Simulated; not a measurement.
The system is EuSi2Pd2.

```
Eu Pd Si
1.0
    -2.11839    2.11839    4.97638
     2.11839   -2.11839    4.97638
     2.11839    2.11839   -4.97638
Eu Pd Si
1 2 2
Direct
  0.00000 0.00000 0.00000
  0.75000 0.25000 0.50000
  0.25000 0.75000 0.50000
  0.37845 0.37845 0.00000
  0.62155 0.62155 0.00000
```

The cell is a database's computed one.

Program: an electronic-structure code. Alike in all runs: task projected density of states; potentials or basis built-in PAW; spin collinear, ferromagnetic start; cell as given; k mesh 9 × 9 × 9; smearing fermi-dirac 0.05 eV.

Task: Order these runs on this cell by their pressure, lowest first.
A. level r2SCAN; cutoff (eV) 500
B. level PBEsol; cutoff (eV) 420
C. level LDA; cutoff (eV) 420

Result: C (-7.0 GPa), B (-3.8 GPa), A (-0.5 GPa).

Caveats: spin-orbit coupling is left out, which moves the levels of the heavy elements; without U or exact exchange the f levels are misplaced, which can close gaps and shift moments and volumes; the PAW data sets come from PBE, with cores solved anew for the run's functional, which leaves a small shift of forces and pressure; the density of states is complete only up to the lowest level of the last band computed; the magnetic or orbital state may not be the lowest (some runs).

Time and hardware: 3 timed runs behind this (inputs of 5 atoms) needed 45 to 82 s of wall time each, on 2 threads of Intel Xeon Platinum 8488C (Sapphire Rapids). Launch command: `dft run input.yaml --threads 2 --pin off --max-ram 5632MiB --backend cpu --events-out ev --progress --plain --runs-dir out`. The hosts were shared with other jobs. The program was a development build.
